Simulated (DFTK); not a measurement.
The system is Si.

```
Si
1.0
     0.00000    2.72185    2.72185
     2.72185    0.00000    2.72185
     2.72185    2.72185    0.00000
Si
2
Direct
  0.50000 0.50000 0.50000
  0.75000 0.75000 0.75000
```

Base run:

| Property | Result |
| --- | --- |
| Program | DFTK 0.8.2 |
| Functional | TASK |
| Potentials or basis | cp2k.nc.sr.pbe.v0_1.semicore.gth (PBE, GTH) |
| Cutoff | 735 eV |
| k mesh | 8 × 8 × 8 |
| Occupations | fermi-dirac, width 0.05 eV |
| Spin | no spin polarisation |

Its results: band gap on the k mesh 0.98 eV, indirect (least direct gap 2.75 eV); pressure 1.5 GPa.

**Question.** The run is repeated on the same cell with these changes: functional from TASK to r2SCAN; potentials or basis from cp2k.nc.sr.pbe.v0_1.semicore.gth (PBE, GTH) to cp2k.nc.sr.pbe.v0_1.largecore.gth (PBE, GTH). What comes out?

**Answer.** Band gap on the k mesh 0.77 eV, indirect (least direct gap 2.72 eV); pressure -0.1 GPa.

Caveats: GTH potentials come without recommended cutoffs, and this one wasn't checked for convergence; the potentials were made for another functional, which shifts forces and pressure; the program warned that the kinetic-energy density falls under its von Weizsäcker bound, which can give unphysical results (some runs).

Wall times with 2 atoms in the input: TASK band structure, 2.3 min; r2SCAN band structure, 2.5 min. They ran on one thread of Intel Xeon Platinum 8488C (Sapphire Rapids). Launch command: `julia --threads=1 run.jl`. This isn't a like-for-like benchmark. The hosts were shared with other jobs, which can slow a run.
